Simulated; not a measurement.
TiGa3, space group I4/mmm, a dry run that shows the plan

With the program through its Python package.

Notebook, run cell by cell (the value of a cell's last expression is shown):

In [1]:
```python
import dft as az
```

In [2]:
```python
cell = (
    az.Lattice.from_parameters(3.795, 3.795, 8.748, alpha=90, beta=90, gamma=90)
    .space_group(139, hermann_mauguin="I4/mmm")
    .atom("Ti", (0.0, 0.0, 0.0))
    .atom("Ga", (0.5, 0.5, 0.0))
    .atom("Ga", (0.0, 0.5, 0.25))
    .primitive()
)
```

In [3]:
```python
cell.resolved().tree()["lattice"]
```
Out [3]:
```text
((-1.8974999999999995, 1.8975000000000002, 4.374), (1.8975, -1.8974999999999997, 4.374),
 (1.8975, 1.8974999999999997, -4.374))
```

In [4]:
```python
model = (
    cell.calculation()
    .functional("lda")
    .kpoints(9)
    .occupations("fermi_dirac", width=0.05)
)
session = model.session()
print("features:", ", ".join(session.active_features))
print("SCF threshold (eV):", session.dr2_threshold)
planned = session.plan(dry_run=True)
told = planned.describe()
for name in ("ecut_ev", "ecutrho_ev", "n_bands", "nominal_top_band", "n_pw_range", "fft_dense", "fft_smooth", "n_sym_ops", "cell_volume_ang3"):
    print(f"{name:18s} {told[name]}")
for notice in planned.prep()["deck_notices"]:
    print("resolved:", notice["kind"])
```
```text
DeckWarning: basis.ecutwfc = 420 eV, auto-derived from the records' recommended cutoffs: set by Ti (normal level)
features: AnyPaw, Paw, LdaXc, GeneratedGeometry, FractionalOccupations
SCF threshold (eV): 1e-07
ecut_ev            420.0
ecutrho_ev         1680.0
n_bands            30
nominal_top_band   26
n_pw_range         [1206, 1249]
fft_dense          [36, 36, 36]
fft_smooth         [36, 36, 36]
n_sym_ops          16
cell_volume_ang3   62.99445734999998
resolved: crystallographic_orbits
resolved: space_group_sites
resolved: cutoff_auto_derived
resolved: cutoff_auto_derived
resolved: fft_grid_basis_resolved
resolved: n_bands_auto_derived
resolved: mixing_algorithm_auto_resolved
resolved: check_enabled
```

Cost: the run behind this (4 atoms in its input) took 0.6 s of wall time on one thread of Intel Xeon Platinum 8581C (Emerald Rapids). The host was shared, so the time is rough. The program was a development build.
